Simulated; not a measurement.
# Calculated quadrupolar parameters for KBa2P5O15

The cell is a COD entry whose atoms were relaxed with PBE, the cell held.

```yaml
crystal:
  lattice:
    - [8.64600, 0.00000, 0.00000]
    - [0.00000, 7.32900, 0.00000]
    - [-8.52254, 0.00000, 10.76392]
  atoms:
    - { symbol: K, position: [0.06158, 0.35899, 0.12132] }
    - { symbol: K, position: [0.06158, 0.64101, 0.62132] }
    - { symbol: Ba, position: [0.65720, 0.87097, 0.91101] }
    - { symbol: Ba, position: [0.65720, 0.12903, 0.41101] }
    - { symbol: Ba, position: [0.24587, 0.83562, 0.00043] }
    - { symbol: Ba, position: [0.24587, 0.16438, 0.50043] }
    - { symbol: P, position: [0.15742, 0.90406, 0.22631] }
    - { symbol: P, position: [0.15742, 0.09594, 0.72631] }
    - { symbol: P, position: [0.82478, 0.84757, 0.23920] }
    - { symbol: P, position: [0.82478, 0.15243, 0.73920] }
    - { symbol: P, position: [0.44806, 0.33860, 0.10335] }
    - { symbol: P, position: [0.44806, 0.66140, 0.60335] }
    - { symbol: P, position: [0.87098, 0.45301, 0.30820] }
    - { symbol: P, position: [0.87098, 0.54699, 0.80820] }
    - { symbol: P, position: [0.48312, 0.65469, 0.40197] }
    - { symbol: P, position: [0.48312, 0.34531, 0.90197] }
    - { symbol: O, position: [0.66509, 0.76573, 0.45447] }
    - { symbol: O, position: [0.66509, 0.23427, 0.95447] }
    - { symbol: O, position: [0.88135, 0.37645, 0.41390] }
    - { symbol: O, position: [0.88135, 0.62355, 0.91390] }
    - { symbol: O, position: [0.48267, 0.45240, 0.38971] }
    - { symbol: O, position: [0.48267, 0.54760, 0.88971] }
    - { symbol: O, position: [0.38829, 0.71537, 0.46964] }
    - { symbol: O, position: [0.38829, 0.28463, 0.96964] }
    - { symbol: O, position: [0.30633, 0.73764, 0.26147] }
    - { symbol: O, position: [0.30633, 0.26236, 0.76147] }
    - { symbol: O, position: [0.05638, 0.95248, 0.09275] }
    - { symbol: O, position: [0.05638, 0.04752, 0.59275] }
    - { symbol: O, position: [0.00112, 0.79905, 0.23262] }
    - { symbol: O, position: [0.00112, 0.20095, 0.73262] }
    - { symbol: O, position: [0.63703, 0.85087, 0.10750] }
    - { symbol: O, position: [0.63703, 0.14913, 0.60750] }
    - { symbol: O, position: [0.83297, 0.66905, 0.31062] }
    - { symbol: O, position: [0.83297, 0.33095, 0.81062] }
    - { symbol: O, position: [0.03952, 0.41581, 0.30691] }
    - { symbol: O, position: [0.03952, 0.58419, 0.80691] }
    - { symbol: O, position: [0.42581, 0.16783, 0.15522] }
    - { symbol: O, position: [0.42581, 0.83217, 0.65522] }
    - { symbol: O, position: [0.87948, 0.00529, 0.32421] }
    - { symbol: O, position: [0.87948, 0.99471, 0.82421] }
    - { symbol: O, position: [0.67690, 0.38773, 0.17409] }
    - { symbol: O, position: [0.67690, 0.61227, 0.67409] }
    - { symbol: O, position: [0.26312, 0.05520, 0.32027] }
    - { symbol: O, position: [0.26312, 0.94480, 0.82027] }
    - { symbol: O, position: [0.33765, 0.50365, 0.09393] }
    - { symbol: O, position: [0.33765, 0.49635, 0.59393] }
```

Sites (sets of like atoms) are named by element and the number of their first atom in this list.

Level of theory: DFT, PBE, plane waves and PAW, scalar-relativistic, 420 eV cutoff, Γ-centred 4×4×3 k-points, Fermi–Dirac smearing 0.02 eV.

V_zz is the principal component of the electric field gradient with the largest magnitude, η = (V_xx − V_yy)/V_zz and C_Q = eQV_zz/h. Directions are in the Cartesian axes of the cell vectors above, for the atom listed; none is given where the gradient is under 0.02 or η is above 0.95.

Q: Give the quadrupolar parameters of the distinct sites.

A: 

| site | first atom | first shell | V_zz (10²¹ V/m²) | η | direction of V_zz (x, y, z) |
| --- | --- | --- | --- | --- | --- |
| K | 1 | 10 O at 2.70–3.42 Å; also 2 O at 3.74–3.82 Å | 1.47 | 0.60 | -0.36 0.93 -0.04 |
| Ba3 | 3 | 8 O at 2.64–2.96 Å | 10.04 | 0.41 | -0.04 -0.44 0.90 |
| Ba5 | 5 | 8 O at 2.63–3.02 Å; also 1 O at 3.36 Å | -3.84 | 0.94 | 0.94 -0.20 0.27 |
| P7 | 7 | 4 O at 1.50–1.61 Å | -6.65 | 0.56 | -0.05 0.25 0.97 |
| P9 | 9 | 4 O at 1.50–1.62 Å | -7.67 | 0.62 | 0.10 0.46 0.88 |
| P11 | 11 | 4 O at 1.50–1.62 Å | -6.99 | 0.61 | -0.13 0.96 -0.26 |
| P13 | 13 | 4 O at 1.49–1.62 Å | -7.39 | 0.60 | 0.91 0.11 -0.39 |
| P15 | 15 | 4 O at 1.49–1.66 Å | -8.46 | 0.48 | 0.38 0.89 0.26 |
| O17 | 17 | 1 P at 1.50 Å; also 1 Ba at 2.72 Å, 1 K at 2.84 Å | 8.37 | 0.15 | 0.74 0.57 0.36 |
| O19 | 19 | 1 P at 1.51 Å; also 2 Ba at 2.64–3.02 Å, 1 K at 2.96 Å | 8.33 | 0.14 | -0.51 -0.36 0.78 |
| O21 | 21 | 1 P at 1.49 Å; also 1 Ba at 2.73 Å, 1 K at 3.26 Å | 8.59 | 0.22 | -0.08 0.99 0.09 |
| O23 | 23 | 2 P at 1.62–1.64 Å, angle 131° | 13.72 | 0.56 | -0.68 0.02 0.73 |
| O25 | 25 | 2 P at 1.61–1.66 Å, angle 128°; also 1 K at 3.29 Å | 12.81 | 0.50 | 0.44 -0.63 0.64 |
| O27 | 27 | 1 P at 1.50 Å; also 2 Ba at 2.76–2.79 Å, 1 K at 3.00 Å | 7.90 | 0.27 | -0.15 -0.24 0.96 |
| O29 | 29 | 2 P at 1.60–1.62 Å, angle 139° | 13.71 | 0.38 | 0.99 0.15 -0.04 |
| O31 | 31 | 1 P at 1.50 Å; also 2 Ba at 2.73–2.81 Å | 8.36 | 0.26 | 0.30 -0.01 0.95 |
| O33 | 33 | 2 P at 1.61–1.62 Å, angle 136° | 13.43 | 0.36 | 0.06 0.97 -0.25 |
| O35 | 35 | 1 P at 1.49 Å; also 1 K at 2.70 Å, 1 Ba at 2.78 Å | 8.00 | 0.17 | 0.97 -0.25 0.01 |
| O37 | 37 | 1 P at 1.51 Å; also 2 Ba at 2.77–2.96 Å, 1 K at 3.21 Å | 8.51 | 0.39 | 0.43 0.83 -0.37 |
| O39 | 39 | 1 P at 1.50 Å; also 2 Ba at 2.78–2.96 Å | 8.15 | 0.34 | -0.16 0.76 0.63 |
| O41 | 41 | 2 P at 1.61 Å, angle 141° | 13.90 | 0.35 | 0.62 0.29 0.73 |
| O43 | 43 | 1 P at 1.50 Å; also 2 Ba at 2.69–2.86 Å, 1 K at 3.09 Å | 8.11 | 0.27 | 0.12 0.74 0.67 |
| O45 | 45 | 1 P at 1.50 Å; also 1 Ba at 2.63 Å, 1 K at 2.84 Å | 8.17 | 0.09 | -0.58 0.81 -0.07 |

At O17, O19, O21, O27, O31 and O35 and others V_zz points along its bond to P (within 5°) in each case. At O23, O25, O29, O33 and O41 V_zz runs parallel to the line that joins its two neighbours (within 2°) in each case.

Without spin–orbit coupling (the program notes it for Ba) the gradients can shift by some per cent, and by up to a factor of two, as the program warns. Where η is near 1 the sign of V_zz means little.

The run behind this (46 atoms in its input) took 13 min of wall time on 4 threads of Arm Neoverse V1. Command: `dft run input.yaml --threads 4 --pin off --max-ram 8192MiB --backend cpu --events-out ev --progress --plain --runs-dir out`. The host was shared, so the time is rough. The program was a development build.
